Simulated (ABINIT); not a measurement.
A run of ABINIT 10.8.3 (patched build):

run.abi

```
# Pseudopotentials
pp_dirpath "./"
pseudos "Pt.LDA_PW-JTH.xml, Mn.LDA_PW-JTH.xml"

# Structure
acell 2.83 2.83 3.66 Angstrom
rprim
     1.0000000000     0.0000000000     0.0000000000
     0.0000000000     1.0000000000     0.0000000000
     0.0000000000     0.0000000000     1.0000000000
ntypat 2
znucl 78 25
natom 2
typat 1 2
xcart
     1.4150000000     1.4150000000     1.8300000000
     0.0000000000     0.0000000000     0.0000000000 Angstrom

# Plane-wave basis
ecut 544.227725 eV
pawecutdg 40.0

# k points
kptopt 1
ngkpt 7 7 6
nshiftk 1
shiftk 0.0 0.0 0.0

# Exchange and correlation
ixc 7

# Bands and occupations
nband 18
occopt 3
tsmear 0.00183747

# Spin
nsppol 2
spinat
     0.0000000000     0.0000000000     0.0000000000
     0.0000000000     0.0000000000     4.0000000000

# SCF cycle
nstep 100
tolvrs 1.0e-9

# Output
iomode 3
prtwf 0
prteig 0
prtebands 0
prtden 1
prtvha 1
prtvclmb 1
prtpot 1
```

Potentials or basis: JTH PAW LDA v2.0.

Run with:

```console
$ abinit run.abi > log 2>&1
```

Hardware: 1 thread of Arm Neoverse V1, with other jobs on the host.

**Question.** How long does it take, and how much memory?

**Answer.** It took 75 s on 1 thread of Arm Neoverse V1 (shared host), peak memory 0.11 GiB. Counts: scf iterations 26, mpi ranks 1, k points 40, bands 18, plane waves 860.
